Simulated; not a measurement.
Calculated field gradients at the nuclei for In₂Si₂O₇

The cell is a structure deposited in the COD, its atoms then relaxed with PBE in this cell.

Space group Fd-3m:1 (No. 227); a = 9.4130 Å.

| site | Wyckoff | site symmetry | x | y | z |
| --- | --- | --- | --- | --- | --- |
| In | 16c | .-3m | 0.6250 | 0.6250 | 0.1250 |
| Si | 16d | .-3m | 0.1250 | 0.1250 | 0.6250 |
| O9 | 8a | -43m | 0.7500 | 0.7500 | 0.2500 |
| O11 | 48f | 2.mm | 0.0537 | 0.2500 | 0.7500 |

One atom of each set is listed; the run and its k-mesh use a cell of 22 atoms with edges of 6.66, 6.66, 6.66 Å.

Method: Kohn–Sham DFT, PBE, plane waves and PAW, scalar-relativistic, 420 eV cutoff, Γ-centred 5×5×5 k-points, Fermi–Dirac smearing 0.02 eV.

C_Q = eQV_zz/h, which is 24.18 MHz for Q = 1 b and V_zz = 10²¹ V/m²; η = (V_xx − V_yy)/V_zz. ν_Q = 3|C_Q|/[2I(2I − 1)].

In-115: I = 9/2, Q = 772.0 mb; ¹⁷O: I = 5/2, Q = -25.58 mb. Quadrupole moments are those of Pyykkö's year-2017 table.

Task: Give the quadrupolar parameters of the distinct sites.

Result: 

```csv
site,atoms,first shell,C_Q (MHz),η,ν_Q (MHz)
In,4,8 O at 2.04–2.37 Å,-266,0.00,11.1
O9,2,4 In at 2.04 Å,0,–,0
O11,12,"2 Si at 1.79 Å, angle 136°; also 2 In at 2.37 Å",-3.28,0.95,0.491
```

An axis of threefold or higher order runs through In, so V_zz lies along it and η is zero. O9 sits on a cubic site, where every gradient vanishes.

Si has no stable isotope with a ground-state quadrupole moment in the table, so these sites are left out.

At this cell the PBE pressure is 10 GPa, so with PBE the cell would grow if it were relaxed. Without spin–orbit coupling (the program notes it for In) the gradients can shift by some per cent, and by up to a factor of two, as the program warns. Where η is near 1 the sign of V_zz means little.

Cost: a run of the calculation behind this (22 atoms in its input) needed 39 s (wall time) on one thread of Intel Xeon Platinum 8488C (Sapphire Rapids). The command was `dft run input.yaml --threads 1 --pin off --max-ram 2560MiB --backend cpu --events-out ev --progress --plain --runs-dir out`. The host was shared with other jobs. The program was a development build.
